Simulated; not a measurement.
# NaVSe₂ (R-3m): the volume from the results

The reference geometry is a structure from the Materials Project; nothing is relaxed.

Settings: PBE, 9×9×9 k mesh, Fermi–Dirac smearing of 0.05 eV. PAW means the program on its default frozen-core files. Site moments are integrated in spheres about the atoms.

The run was typed so:

```yaml
crystal:
  lattice:
    - [1.8815272839, 1.0863002838, 6.7705448474]
    - [-1.8815272839, 1.0863002838, 6.7705448474]
    - [0.0, -2.1726005677, 6.7705448474]
  atoms:
    - { symbol: Na, position: [0.5, 0.5, 0.5] }
    - { symbol: V, position: [0.0, 0.0, 0.0], spin: 2.0 }
    - { symbol: Se, position: [0.2638869, 0.2638869, 0.2638869] }
    - { symbol: Se, position: [0.7361131, 0.7361131, 0.7361131] }
magnetization:
  spin_polarized: true
kpoints:
  mp_grid: { grid: [9, 9, 9] }
scf:
  occupations: { method: fermi_dirac, width: 0.05 }
  lower_state_search: "off"
hamiltonian:
  xc: pbe
  pseudopotentials: { kind: paw }
output:
  forces: true
  stress: true
  eigenvalues: true
  populations: true
```

Command: `dft run input.yaml --threads 2 --pin off --max-ram 6144MiB --backend cpu --events-out ev --progress --plain --runs-dir out`

The cell is scaled evenly, and every run starts from the same moments. Some of the runs:

| V/V₀ | cell moment (μB) | largest site moment (μB) | F − F(V₀) (meV/atom) |
| --- | --- | --- | --- |
| 0.66 | 0.00 | 0.00 | 962 |
| 0.92 | 2.00 | 1.78 | 40 |
| 1.04 | 2.00 | 1.91 | 2 |

Q: Another run of the series gave cell moment (μB) = 1.94, largest site moment (μB) = 1.61, F − F(V₀) (meV/atom) = 271. At which V/V₀ was it made?
A. 0.8
B. 1.25
C. 1.1
D. 0.74
E. 0.96
F. 0.86

A: A. V/V₀ = 0.8.

Q: Another run of the series gave cell moment (μB) = 2.00, largest site moment (μB) = 1.72, F − F(V₀) (meV/atom) = 123. At which V/V₀ was it made?
A. 1.1
B. 0.74
C. 1.25
D. 0.86
E. 0.8
F. 0.96

A: D. V/V₀ = 0.86.

The whole series:

```csv
V/V₀,cell moment (μB),largest site moment (μB),F − F(V₀) (meV/atom)
0.66,0.00,0.00,962
0.74,1.51,1.24,506
0.8,1.94,1.61,271
0.86,2.00,1.72,123
0.92,2.00,1.78,40
0.96,2.00,1.83,11
1,2.00,1.87,0
1.04,2.00,1.91,2
1.1,2.00,1.96,26
1.25,2.00,2.10,154
```

Under strong compression frozen cores are worth checking against an all-electron run. The runs typed with the search for lower states off end where their start leads. None of this fixes the real material's magnetic order: only patterns that fit the cell were computed, at zero temperature, with a functional that can overstate moments.

Run times: 10 timed runs behind this (inputs of 4 atoms) took 20 to 32 s of wall time each (median 26 s), on 2 threads of Arm Neoverse V2. The hosts were shared, so the times are rough. The program was a development build.
